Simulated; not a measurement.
**Mg3Si2H4O9, one structure, two calculations**

Cell: a COD entry (listed for 753 K) whose atoms were relaxed with PBE, the cell held.

```cif
data_Mg3Si2H4O9
_symmetry_space_group_name_H-M 'P31m'
_symmetry_Int_Tables_number 157
_cell_length_a 5.3320
_cell_length_b 5.3320
_cell_length_c 7.3320
_cell_angle_alpha 90.000
_cell_angle_beta 90.000
_cell_angle_gamma 120.000
loop_
_atom_site_label
_atom_site_type_symbol
_atom_site_symmetry_multiplicity
_atom_site_Wyckoff_symbol
_atom_site_fract_x
_atom_site_fract_y
_atom_site_fract_z
Mg Mg 3 c 0.3312 0.0000 0.4608
Si Si 2 b 0.3333 0.6667 0.0781
H6 H 3 c 0.6494 0.0000 0.7258
H9 H 1 a 0.0000 0.0000 0.1763
O10 O 2 b 0.3333 0.6667 0.2970
O12 O 3 c 0.5132 0.0000 0.9934
O15 O 3 c 0.6646 0.0000 0.5942
O18 O 1 a 0.0000 0.0000 0.3079
```

One atom of each set is listed.

First run. Computed with an electronic-structure code: DFT, PBE, plane waves and PAW, scalar-relativistic, 420 eV cutoff, Γ-centred 5×5×3 k-points, Fermi–Dirac smearing 0.02 eV.

| site | V_zz (10²¹ V/m²) | η |
| --- | --- | --- |
| Mg | 0.67 | 0.83 |
| Si | -2.03 | 0.00 |
| H6 | 4.25 | 0.01 |
| H9 | 4.56 | 0.00 |
| O10 | 5.32 | 0.00 |
| O12 | 9.28 | 0.29 |
| O15 | 12.73 | 0.00 |
| O18 | 13.90 | 0.00 |

Second run. The same atoms and settings, except that the functional is r2SCAN and the cutoff is 500 eV.

(1) What does the second run give?

## Answers

(1) 

```
site   V_zz     η  change of V_zz
  Mg   0.67  0.84            0.00
  Si  -2.08  0.00           -0.05
  H6   4.17  0.01           -0.08
  H9   4.49  0.00           -0.07
 O10   5.23  0.00           -0.09
 O12   9.19  0.28           -0.09
 O15  13.13  0.00           +0.40
 O18  14.42  0.00           +0.52
```

The largest change of V_zz is on O18, from 13.90 to 14.42. In per cent, |V_zz| changes by -1 on Mg, +3 on Si, -2 on H, -2 to +4 on O (all sites that start above 0.5).

The entry's hydrogen positions were far off; the other atoms hardly move on relaxation.
For the second run: The largest force is 0.4 eV/Å, so the atoms aren't at the calculated equilibrium and relaxing them would move these values.

Of two timed runs behind this (inputs of 18 atoms), the shorter needed 43 s of wall time and the longer 88 s, on one thread of Intel Xeon Platinum 8375C (Ice Lake). Launch command: `dft run input.yaml --threads 1 --pin off --max-ram 2560MiB --backend cpu --events-out ev --progress --plain --runs-dir out`. The hosts were shared, and the program was a development build.
